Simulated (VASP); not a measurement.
A run of VASP 6.6.1 is set up as follows.

Contents of INCAR:

```
SYSTEM = EuCd2Sb2
PREC     = Accurate       ! precision mode
ENCUT    = 520            ! plane-wave cutoff, eV
EDIFF    = 1E-6           ! SCF threshold, eV
ISMEAR   = -1             ! smearing method
SIGMA    = 0.05           ! smearing width, eV
LREAL    = .FALSE.        ! projectors in reciprocal space
LASPH    = .TRUE.         ! aspherical terms in the spheres
NELM     = 150            ! most SCF steps
ALGO     = Normal         ! electronic algorithm
ISIF     = 2              ! what is computed and relaxed
LWAVE    = .FALSE.        ! write WAVECAR
LCHARG   = .TRUE.         ! write CHGCAR
ISPIN    = 2              ! spin polarisation
MAGMOM   = 8.5 0 0 0 0    ! initial moments
LORBIT   = 11             ! projections on sites
LMAXMIX  = 6              ! l up to which the mixer works
GGA      = PE             ! functional
LELF     = .TRUE.         ! ELF
LVHAR    = .TRUE.
```

Contents of KPOINTS:

```
Automatic mesh
0
G
  7 7 4
  0 0 0
```

POSCAR

```
EuCd2Sb2
1.0
    4.7439215846      0.0000000000      0.0000000000
   -2.3719607923      4.1083566058      0.0000000000
    0.0000000000      0.0000000000      7.7045181700
Eu Sb Cd
1 2 2
Direct
    0.0000000000      0.0000000000      0.0000000000
    0.3333333333      0.6666666667      0.2455879100
    0.6666666667      0.3333333333      0.7544120900
    0.3333333333      0.6666666667      0.6346958100
    0.6666666667      0.3333333333      0.3653041900
```

Potentials or basis: VASP PAW PBE potentials, release 64 (Eu, Sb, Cd).

Launch:

```sh
$ cat potpaw_PBE.64/Eu/POTCAR potpaw_PBE.64/Sb/POTCAR potpaw_PBE.64/Cd/POTCAR > POTCAR
$ mpirun -np 1 vasp_std > vasp.out
```

**Question.** Predict the largest force.

**Answer.** 0.155 eV/Å.

**Question.** What does it give for the site moments?

**Answer.** Eu +6.62; Sb -0.02; Cd -0.00 μB.

**Question.** Estimate the pressure.

**Answer.** 0.7 GPa.

**Question.** Predict the net moment.

**Answer.** 6.96 μB per cell.

Forces on the atoms (eV/Å):
```
Eu   0.000  0.000  0.000
Sb   0.000  0.000 -0.155
Sb   0.000  0.000  0.155
Cd   0.000  0.000  0.013
Cd   0.000  0.000 -0.013
```

Caveat: a cell with one magnetic atom can't hold antiferromagnetic order, which such compounds often take. The state reached can hang on the start; a lower one may exist.

The PBE single point behind this (5 atoms in its input) needed 4.5 min on one MPI rank of AMD EPYC 9R45 (Zen 5). The host was shared with other jobs.
